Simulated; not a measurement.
# CuAgS: the cost of one run

All numbers below are computed with an electronic-structure code (DFT, r2SCAN, collinear spin, plane waves, PAW).

## 1. The system as given

It takes space group Cmc2_1 (No. 36, orthorhombic). The conventional cell has a = 4.114 Å, b = 6.707 Å, c = 8.075 Å, α = 90.00°, β = 90.00°, γ = 90.00°. Cu (site symmetry m) is surrounded by 3 S at 2.28 to 2.37 Å. Ag (site symmetry m) is surrounded by 2 S at 2.47 to 2.49 Å. S (site symmetry m) has 3 Cu at 2.28 to 2.37 Å and 2 Ag at 2.47 to 2.49 Å as nearest neighbours.

In its conventional cell, by symmetry (the run takes the cell typed in the input):

```cif
data_structure
_symmetry_space_group_name_H-M 'Cmc2_1'
_symmetry_Int_Tables_number 36
_cell_length_a 4.1139
_cell_length_b 6.7066
_cell_length_c 8.0748
_cell_angle_alpha 90.000
_cell_angle_beta 90.000
_cell_angle_gamma 90.000
_cell_volume 222.79
loop_
_atom_site_label
_atom_site_type_symbol
_atom_site_symmetry_multiplicity
_atom_site_Wyckoff_symbol
_atom_site_fract_x
_atom_site_fract_y
_atom_site_fract_z
_atom_site_occupancy
Cu1 Cu 4 a 0.50000 0.93280 0.24860 1
Ag1 Ag 4 a 0.50000 0.49500 0.50000 1
S1 S 4 a 0.50000 0.28590 0.24840 1
```

It is a restart: the density comes from an earlier run on this cell. That solution has no atom with a moment over 0.3 μB. It was the lowest of 2 states met in 6 starts.

## 2. Self-consistent run

Input file input.yaml:

```yaml
crystal:
  lattice:
    - [4.1139469, 0.0, 0.0]
    - [0.0, 6.70657468, 0.0]
    - [0.0, 0.0, -8.0748497]
  atoms:
    - { symbol: Cu, position: [0.0, 0.4328, 0.7514] }
    - { symbol: Cu, position: [0.5, 0.9328, 0.7514] }
    - { symbol: Cu, position: [0.0, 0.5672, 0.2514] }
    - { symbol: Cu, position: [0.5, 0.0672, 0.2514] }
    - { symbol: Ag, position: [0.0, 0.995, 0.5] }
    - { symbol: Ag, position: [0.5, 0.495, 0.5] }
    - { symbol: Ag, position: [0.0, 0.005, 0.0] }
    - { symbol: Ag, position: [0.5, 0.505, 0.0] }
    - { symbol: S, position: [0.0, 0.7859, 0.7516] }
    - { symbol: S, position: [0.5, 0.2859, 0.7516] }
    - { symbol: S, position: [0.0, 0.2141, 0.2516] }
    - { symbol: S, position: [0.5, 0.7141, 0.2516] }
kpoints:
  mp_grid: { grid: [5, 3, 3], shift: [0, 0, 0] }
  band_path:
    path:
      - [0.0, 0.0, 0.0]
      - [0.0, 1.0, 0.0]
      - [0.31185796, 1.0, 0.0]
      - [0.68814204, 0.0, 0.0]
      - [0.0, 0.0, 0.0]
      - [0.0, 0.0, -0.5]
      - [0.68814204, 0.0, -0.5]
      - [0.31185796, 1.0, -0.5]
      - [0.0, 1.0, -0.5]
      - [0.0, 1.0, 0.0]
      - [0.0, 0.0, 0.0]
    npoints: 6
magnetization:
  spin_polarized: true
scf:
  occupations: { method: fermi_dirac, width: 0.0674 }
  lower_state_search: "off"
  max_iter: 200
hamiltonian:
  pseudopotentials: { kind: paw }
  xc: r2scan
basis:
  ecutwfc: 500
  fft_grid_basis: typed
output:
  forces: true
  stress: true
  eigenvalues: true
  bader: true
  populations: true
  elf: true
  write_potential: true
  volumetric_format: npy
  dos:
    e_range: [-12, 8]
    de: 0.05
    projected: { site_lists: { Ag: [Ag], Cu: [Cu], S: [S] } }
checkpoint:
  read: saved_state
```

What time and memory should one allow on 2 threads of an Arm CPU, shared host?

About 2.8 min, with a peak of 2.3 GiB.
